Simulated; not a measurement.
# Nb2N: a line through a two-coordinate scan

How does the energy of Nb2N (P-3m1, No. 164; 3 atoms in the cell) vary with equal normal strain along x and y, at amplitude of mode 6 (261 cm⁻¹) = 0.06 Å?

Computed with an electronic-structure code (DFT PBE, scalar-relativistic, plane waves, PAW, unless a step's input says otherwise).

16 further runs of the same task are left out: 1 that didn't finish, 15 set aside as unsound or not needed. Runs told in other sessions of the task aren't counted.

### 1 The system as given

It takes space group P-3m1 (No. 164, trigonal). The conventional cell has a = 3.141 Å, b = 3.141 Å, c = 4.846 Å, α = 90.00°, β = 90.00°, γ = 120.00°. Nb (site symmetry 3m) has 3 N at 2.17 Å in its first shell of neighbours. N (site symmetry -3m) has 6 Nb at 2.17 Å in its first shell of neighbours.

Coordinates:

```xyz
3
Lattice="3.1409 0.0000 0.0000 -1.5704 2.7201 0.0000 0.0000 0.0000 4.8455" Properties=species:S:1:pos:R:3 pbc="T T T"
Nb    1.5704    0.9067    1.2278
Nb    0.0000    1.8134    3.6177
N     0.0000    0.0000    2.4228
```

It goes back to an entry of the Materials Project, which need not be the stable form.

This cell was relaxed beforehand with the same method: volume 13.80 Å³/atom, gap on the mesh none (metal).

### 2 The scan

The energy is mapped over a normal mode and a strain (zone-centre modes of the cell shown) (x along [1 0 0], y along [1 2 0], z along [0 0 1] of the conventional cell).

The axes are (1) amplitude of mode 6 (261 cm⁻¹), largest displacement in the unstrained cell: 7 values from −0.06 Å; (2) equal normal strain along x and y: 7 values from −4.00 %.

Nothing else is relaxed (the pattern is fixed in fractional coordinates). Energies count from the relaxed high-symmetry cell. Points are written as (first, second).

The modes come from a phonon run on the reference cell, made beforehand.

Displacement patterns for an amplitude of 1 (Å):

| atom | x1 | y1 | z1 |
| --- | --- | --- | --- |
| Nb1 | 0.000 | 0.000 | 1.000 |
| Nb2 | 0.000 | 0.000 | -1.000 |
| N3 | 0.000 | 0.000 | 0.000 |

### 3 The run at (0.06 Å, −4.00 %)

Input file input.yaml:

```yaml
crystal:
  lattice:
    - [3.0152520952, 0.0, 0.0]
    - [-1.5076260476, 2.6112849132, 0.0]
    - [0.0, 0.0, 4.8455179369]
  atoms:
    - { symbol: Nb, position: [0.6666666667, 0.3333333333, 0.2657746782] }
    - { symbol: Nb, position: [0.3333333333, 0.6666666667, 0.7342253218] }
    - { symbol: "N", position: [0.0, 0.0, 0.5] }
basis:
  ecutwfc: 520.0
kpoints:
  mp_grid: { grid: [15, 15, 8] }
hamiltonian:
  xc: pbe
  pseudopotentials: { kind: paw, paw: { folder: soft_1 } }
scf:
  occupations: { method: gaussian, width: 0.15 }
output:
  forces: true
  stress: true
  eigenvalues: true
```

The run is started by

```console
$ dft run input.yaml --threads 2 --pin off --max-ram 4096MiB --backend cpu --events-out ev --progress --plain --runs-dir out
```

Output, shortened:

```text
Warning: RAYON_NUM_THREADS=2 ignored (pool sized by the plan → 2); use --threads N
[...]
Pseudopotentials: kind: paw
Pseudopotential: Nb, paw, valence charge 13, recommended cutoff 420 eV (normal), <dir>
Pseudopotential: N, paw, valence charge 5, recommended cutoff 420 eV (normal), <dir>
Functional definition: PBE
[...]
Crystal: 3 atoms, lattice volume = 38.152 Å³
Basis set: ecut = 520 eV, 1039 PW (Γ), exchange–correlation on 48×48×80 points (8 copies of the dense FFT grid, shifted against one another)
Bands: 20, of which v1, the nominal top of the filled ones, is band 16 counted from 1 (15 counted from 0)
Symmetry: 12 space group operations
Space group: P-3m1 (ITA 164), of the structure as read, at distance tolerance 3.4e-5 Å
k-points: 192 of 1800
[...]
SCF iter   1: F=—  HF=-9491.646072 eV  |F-HF|=—  |Δ(HF+E_count)|=         —  Δρ=8.30e-2  dr2=3.57e0  ethr=3.10e-3  ⟨swp⟩=5.0  Hψ=16253  notcnv=0
[...]
SCF iter   7: F=-9490.590304 eV  HF=-9490.590304 eV  |F-HF|=3.16e-8  |Δ(HF+E_count)|=   1.65e-7  Δρ=1.46e-5  dr2=8.63e-8  ethr=3.23e-10  ⟨swp⟩=7.7  Hψ=18611  notcnv=0
[...]
SCF converged after 7 iterations
Free energy (F): -9490.590304 eV
[...]
E sigma→0 (E₀):  -9490.584654 eV
Entropy (-TS):   -0.011300 eV (-3.767 meV/atom)
Fermi energy:    19.857373 eV
[...]
--- Forces (eV/Å), atoms counted from 1 ---
  atom   1  Nb    -0.00000000    -0.00000000    -2.78480178
  atom   2  Nb     0.00000000     0.00000000     2.78480178
  atom   3  N      0.00000000    -0.00000000     0.00000000
[...]
--- Stress (GPa, compression-positive) ---
       37.008271       0.000000       0.000000
        0.000000      37.008271       0.000000
        0.000000       0.000000      21.609232
  P = ⅓ Tr σ = 31.8753 GPa (318.753 kbar)
--- Band table (eV; the first three rows and the last of 192) ---
  k-point 0: bands = ["-35.5581", "-35.3088", "-12.4372", "-11.2219", "-11.2219", "-11.0597", "-11.0597", "-10.9304", "3.1076", "11.6862", "13.1560", "13.1560", "16.5663", "19.1307", "19.2157", "19.2157", "20.3366", "20.3366", "20.8593", "21.5774"]
[...]
```

Run time: 8.1 s. Hardware: 2 threads of Arm Neoverse N1, shared host; peak memory 0.42 GiB.

On the map this point reads 498 meV.

### 4 Changing settings: pseudopotentials.kind nc, pseudopotentials.accuracy standard, accuracy high, ecutwfc left out, folder left out

input.yaml: that of step 3 with these lines changed.

```diff
@@ -9,4 +9,2 @@
     - { symbol: "N", position: [0.0, 0.0, 0.5] }
-basis:
-  ecutwfc: 520.0
 kpoints:
@@ -15,3 +13,3 @@
   xc: pbe
-  pseudopotentials: { kind: paw, paw: { folder: soft_1 } }
+  pseudopotentials: { kind: nc, accuracy: standard }
 scf:
@@ -20,3 +18,4 @@
   forces: true
+  eigenvalues: true
   stress: true
-  eigenvalues: true
+accuracy: high
```

The run is started by

```console
$ dft run input.yaml --threads 2 --pin off --max-ram 4096MiB --backend cpu --events-out ev --progress --plain --runs-dir out
```

Output, shortened:

```text
Warning: RAYON_NUM_THREADS=2 ignored (pool sized by the plan → 2); use --threads N
[...]
Pseudopotentials: kind: nc
Pseudopotential: Nb, nc, valence charge 13, recommended cutoff 1115.666836 eV (normal), Nb.nc.paw (PseudoDojo's, or run here from an input of PseudoDojo's; its table is named by hamiltonian.pseudopotentials.accuracy)
Pseudopotential: N, nc, valence charge 5, recommended cutoff 1142.878222 eV (normal), N.nc.paw (PseudoDojo's, or run here from an input of PseudoDojo's; its table is named by hamiltonian.pseudopotentials.accuracy)
Functional definition: PBE
[...]
Crystal: 3 atoms, lattice volume = 38.152 Å³
Basis set: ecut = 1142.878222 eV, 3381 PW (Γ), exchange–correlation on 80×80×128 points (8 copies of the dense FFT grid, shifted against one another)
Bands: 20, of which v1, the nominal top of the filled ones, is band 16 counted from 1 (15 counted from 0)
Symmetry: 12 space group operations
[...]
SCF iter  10: F=-3674.029716 eV  HF=-3674.029716 eV  |F-HF|=4.55e-13  |Δ(HF+E_count)|=  4.50e-11  Δρ=1.52e-7  dr2=6.14e-12  ethr=1.00e-12  ⟨swp⟩=6.0  Hψ=17988  notcnv=0
[...]
SCF converged after 10 iterations
Free energy (F): -3674.029716 eV
[...]
E sigma→0 (E₀):  -3674.024049 eV
Entropy (-TS):   -0.011334 eV (-3.778 meV/atom)
Fermi energy:    20.046444 eV
[...]
--- Forces (eV/Å), atoms counted from 1 ---
  atom   1  Nb    -0.00000000    -0.00000000    -2.83515446
  atom   2  Nb     0.00000000     0.00000000     2.83515446
  atom   3  N      0.00000000     0.00000000     0.00000000
[...]
--- Stress (GPa, compression-positive) ---
       37.449884      -0.000000       0.000000
        0.000000      37.449884      -0.000000
        0.000000       0.000000      22.035106
  P = ⅓ Tr σ = 32.3116 GPa (323.116 kbar)
--- Band table (eV; the first three rows and the last of 192) ---
  k-point 0: bands = ["-35.3819", "-35.1333", "-12.2678", "-11.0555", "-11.0555", "-10.8933", "-10.8933", "-10.7635", "3.2962", "11.8631", "13.3288", "13.3288", "16.7560", "19.3222", "19.4079", "19.4079", "20.5295", "20.5295", "21.0424", "21.7621"]
[...]
```

Run time: 28 s. Hardware: 2 threads of Arm Neoverse N1, shared host; peak memory 0.64 GiB.

| run | ending | energy change | pressure (GPa) | gap (eV) | force (eV/Å) | cycles | time |
| --- | --- | --- | --- | --- | --- | --- | --- |
| step 3 | converged | - | 31.9 | 0.00 | 2.78 | 7 | 8.1 s |
| variant | converged | not comparable | 32.3 | 0.00 | 2.84 | 10 | 28 s |

After a change of potentials the difference of the totals has no physical meaning; the pressure goes from 31.9 to 32.3 GPa and the largest force goes from 2.78 to 2.84 eV/Å. The accuracy level and cutoff changed too. Cost: 10 SCF cycles against 7, 28 s against 8.1 s.

### 5 Grid point (0.06 Å, −2.67 %)

input.yaml: that of step 3 with these lines changed.

```diff
@@ -2,4 +2,4 @@
   lattice:
-    - [3.0152520952, 0.0, 0.0]
-    - [-1.5076260476, 2.6112849132, 0.0]
+    - [3.0570259002, 0.0, 0.0]
+    - [-1.5285129501, 2.6474620896, 0.0]
     - [0.0, 0.0, 4.8455179369]
```

The run is started by

```console
$ dft run input.yaml --threads 2 --pin off --max-ram 4096MiB --backend cpu --events-out ev --progress --plain --runs-dir out
```

Output, shortened:

```text
[...]
SCF converged after 8 iterations
Free energy (F): -9490.796538 eV
[...]
E sigma→0 (E₀):  -9490.791037 eV
Entropy (-TS):   -0.011001 eV (-3.667 meV/atom)
Fermi energy:    19.259133 eV
[...]
--- Forces (eV/Å), atoms counted from 1 ---
  atom   1  Nb    -0.00000000    -0.00000000    -2.29527289
  atom   2  Nb     0.00000000     0.00000000     2.29527289
  atom   3  N     -0.00000000     0.00000000     0.00000000
[...]
--- Stress (GPa, compression-positive) ---
       25.338437       0.000000      -0.000000
        0.000000      25.338437       0.000000
       -0.000000       0.000000      14.493511
  P = ⅓ Tr σ = 21.7235 GPa (217.235 kbar)
--- Band table (eV; the first three rows and the last of 192) ---
  k-point 0: bands = ["-36.1830", "-35.9514", "-12.9826", "-11.8987", "-11.8987", "-11.7369", "-11.7369", "-11.5825", "2.6092", "11.2818", "12.6890", "12.6890", "15.9690", "18.6246", "18.6246", "18.7130", "19.6737", "19.6737", "20.2518", "20.9407"]
[...]
```

Wall time 10 s (2 threads of Arm Neoverse N1, shared host); peak memory 0.43 GiB.

Energy on the map's scale: 291 meV.

### 6 The run at (0.06 Å, −1.33 %)

input.yaml: that of step 5 with these lines changed.

```diff
@@ -2,4 +2,4 @@
   lattice:
-    - [3.0570259002, 0.0, 0.0]
-    - [-1.5285129501, 2.6474620896, 0.0]
+    - [3.0991137941, 0.0, 0.0]
+    - [-1.549556897, 2.6839112749, 0.0]
     - [0.0, 0.0, 4.8455179369]
```

The run is started by

```console
$ dft run input.yaml --threads 2 --pin off --max-ram 4096MiB --backend cpu --events-out ev --progress --plain --runs-dir out
```

Output, shortened:

```text
[...]
SCF converged after 8 iterations
Free energy (F): -9490.932450 eV
[...]
E sigma→0 (E₀):  -9490.927009 eV
Entropy (-TS):   -0.010882 eV (-3.627 meV/atom)
Fermi energy:    18.674711 eV
[...]
--- Forces (eV/Å), atoms counted from 1 ---
  atom   1  Nb    -0.00000000    -0.00000000    -1.84773331
  atom   2  Nb     0.00000000     0.00000000     1.84773331
  atom   3  N      0.00000000     0.00000000     0.00000000
[...]
--- Stress (GPa, compression-positive) ---
       14.962280      -0.000000       0.000000
       -0.000000      14.962280      -0.000000
        0.000000      -0.000000       8.233335
  P = ⅓ Tr σ = 12.7193 GPa (127.193 kbar)
--- Band table (eV; the first three rows and the last of 192) ---
  k-point 0: bands = ["-36.7945", "-36.5793", "-13.5196", "-12.5548", "-12.5548", "-12.3939", "-12.3939", "-12.2191", "2.1358", "10.8967", "12.2398", "12.2398", "15.3927", "18.0463", "18.0463", "18.3007", "19.0356", "19.0356", "19.6575", "20.3210"]
[...]
```

Wall time 9.1 s (2 threads of Arm Neoverse N1, shared host); peak memory 0.43 GiB.

Energy on the map's scale: 155 meV.

### 7 Point (0.06 Å, 0.00 %)

input.yaml: that of step 6 with these lines changed.

```diff
@@ -2,4 +2,4 @@
   lattice:
-    - [3.0991137941, 0.0, 0.0]
-    - [-1.549556897, 2.6839112749, 0.0]
+    - [3.1408875991, 0.0, 0.0]
+    - [-1.5704437995, 2.7200884513, 0.0]
     - [0.0, 0.0, 4.8455179369]
```

The run is started by

```console
$ dft run input.yaml --threads 2 --pin off --max-ram 4096MiB --backend cpu --events-out ev --progress --plain --runs-dir out
```

Output, shortened:

```text
[...]
SCF converged after 8 iterations
Free energy (F): -9491.002976 eV
[...]
E sigma→0 (E₀):  -9490.997541 eV
Entropy (-TS):   -0.010871 eV (-3.624 meV/atom)
Fermi energy:    18.110245 eV
[...]
--- Forces (eV/Å), atoms counted from 1 ---
  atom   1  Nb    -0.00000000     0.00000000    -1.44138334
  atom   2  Nb     0.00000000    -0.00000000     1.44138334
  atom   3  N      0.00000000     0.00000000     0.00000000
[...]
--- Stress (GPa, compression-positive) ---
        5.917192       0.000000       0.000000
        0.000000       5.917192      -0.000000
        0.000000      -0.000000       2.776449
  P = ⅓ Tr σ = 4.8703 GPa (48.703 kbar)
--- Band table (eV; the first three rows and the last of 192) ---
  k-point 0: bands = ["-37.3836", "-37.1835", "-14.0400", "-13.1816", "-13.1816", "-13.0218", "-13.0218", "-12.8313", "1.6925", "10.5346", "11.8137", "11.8137", "14.8446", "17.4888", "17.4888", "17.8995", "18.4304", "18.4304", "19.0847", "19.7268"]
[...]
```

It took 9.9 s on 2 threads of Arm Neoverse N1, shared host; peak memory 0.43 GiB.

On the map this point reads 85 meV.

### 8 Grid point (0.06 Å, 1.33 %)

input.yaml: that of step 7 with these lines changed.

```diff
@@ -2,4 +2,4 @@
   lattice:
-    - [3.1408875991, 0.0, 0.0]
-    - [-1.5704437995, 2.7200884513, 0.0]
+    - [3.1826614042, 0.0, 0.0]
+    - [-1.5913307021, 2.7562656277, 0.0]
     - [0.0, 0.0, 4.8455179369]
@@ -22 +22,5 @@
   eigenvalues: true
+  write_density: true
+  write_potential: true
+  elf: true
+  volumetric_format: npy
```

The run is started by

```console
$ dft run input.yaml --threads 2 --pin off --max-ram 4096MiB --backend cpu --events-out ev --progress --plain --runs-dir out
```

Output, shortened:

```text
Warning: RAYON_NUM_THREADS=2 ignored (pool sized by the plan → 2); use --threads N
[...]
Pseudopotentials: kind: paw
Pseudopotential: Nb, paw, valence charge 13, recommended cutoff 420 eV (normal), <dir>
Pseudopotential: N, paw, valence charge 5, recommended cutoff 420 eV (normal), <dir>
Functional definition: PBE
[...]
Crystal: 3 atoms, lattice volume = 42.506 Å³
Basis set: ecut = 520 eV, 1129 PW (Γ), exchange–correlation on 48×48×80 points (8 copies of the dense FFT grid, shifted against one another)
Bands: 20, of which v1, the nominal top of the filled ones, is band 16 counted from 1 (15 counted from 0)
Symmetry: 12 space group operations
Space group: P-3m1 (ITA 164), of the structure as read, at distance tolerance 3.5e-5 Å
k-points: 192 of 1800
[...]
SCF iter   1: F=—  HF=-9492.078822 eV  |F-HF|=—  |Δ(HF+E_count)|=         —  Δρ=7.58e-2  dr2=3.57e0  ethr=3.10e-3  ⟨swp⟩=5.0  Hψ=15881  notcnv=0
[...]
SCF iter   8: F=-9491.015886 eV  HF=-9491.015886 eV  |F-HF|=7.28e-10  |Δ(HF+E_count)|=   9.71e-8  Δρ=2.85e-6  dr2=1.19e-9  ethr=3.20e-10  ⟨swp⟩=5.3  Hψ=22137  notcnv=0
[...]
SCF converged after 8 iterations
Free energy (F): -9491.015886 eV
[...]
E sigma→0 (E₀):  -9491.010425 eV
Entropy (-TS):   -0.010922 eV (-3.641 meV/atom)
Fermi energy:    17.562169 eV
[...]
--- Forces (eV/Å), atoms counted from 1 ---
  atom   1  Nb    -0.00000000    -0.00000000    -1.06602213
  atom   2  Nb     0.00000000     0.00000000     1.06602213
  atom   3  N      0.00000000    -0.00000000     0.00000000
[...]
--- Stress (GPa, compression-positive) ---
       -1.988330       0.000000      -0.000000
        0.000000      -1.988330       0.000000
       -0.000000      -0.000000      -2.050113
  P = ⅓ Tr σ = -2.0089 GPa (-20.089 kbar)
--- Band table (eV; the first three rows and the last of 192) ---
  k-point 0: bands = ["-37.9552", "-37.7691", "-14.5481", "-13.7853", "-13.7853", "-13.6270", "-13.6270", "-13.4244", "1.2736", "10.1912", "11.4063", "11.4063", "14.3185", "16.9471", "16.9471", "17.5059", "17.8515", "17.8515", "18.5283", "19.1524"]
[...]
```

It took 16 s on 2 threads of Arm Neoverse N1, shared host; peak memory 0.44 GiB.

Density in a lattice plane of the grid's cell (edges 3.18 and 4.85 Å, at 0.000 of the third edge), which holds N.

Ten even steps from '0' (0.12 e/Å³) to '9' (3.48 e/Å³):
```
0000000000000000
0000000000000000
0000000000000000
0000001111100000
0000001121100000
1100001111100001
2211000111000112
6542100000001245
9973110000011379
9984210000012489
9973110000011379
6542100000001245
2211000111000112
1100001111100001
0000001121100000
0000001111100000
0000000000000000
0000000000000000
0000000000000000
0000000000000000
```
Columns run along the first of these edges and rows up along the second, over one cell in 16 and 20 even steps from the bottom left corner. Atoms in the plane (fractional): N at (0.00, 0.50).

ELF in the same plane.

Ten even steps from ' ' (0.04) to '@' (0.80):
```
==========--------------========
--------::::::::..::::::::------
--::::::......::::::......::::::
::::::......::------::......::::
==--::......::======::......::--
####++--....::--==--::....--++##
@@@@%%**--....::--::....--**%%@@
@@@@@@@@**::..........::**@@@@@@
--++%%@@%%==::......::==%%@@%%++
  ::##@@@@++--::::::--++@@@@##::
--++%%@@%%==::......::==%%@@%%++
@@@@@@@@**::..........::**@@@@@@
@@@@%%**--....::--::....--**%%@@
####++--....::--==--::....--++##
==--::......::======::......::--
::::::......::------::......::::
--::::::......::::::......::::::
--------::::::::..::::::::------
==========--------------========
================================
```
Columns run along the first of these edges and rows up along the second, over one cell in 16 and 20 even steps from the bottom left corner. Atoms in the plane (fractional): N at (0.00, 0.50).

Both are smooth fields of the valence electrons: close to the nuclei they are not physical.

Outside the cores ELF peaks at 0.80 in the shell around N, 0.7 Å from N; 0.72 between the atoms, 1.9 Å from Nb.

On the map this point reads 72 meV.

(Continued in part 2 of 2.)
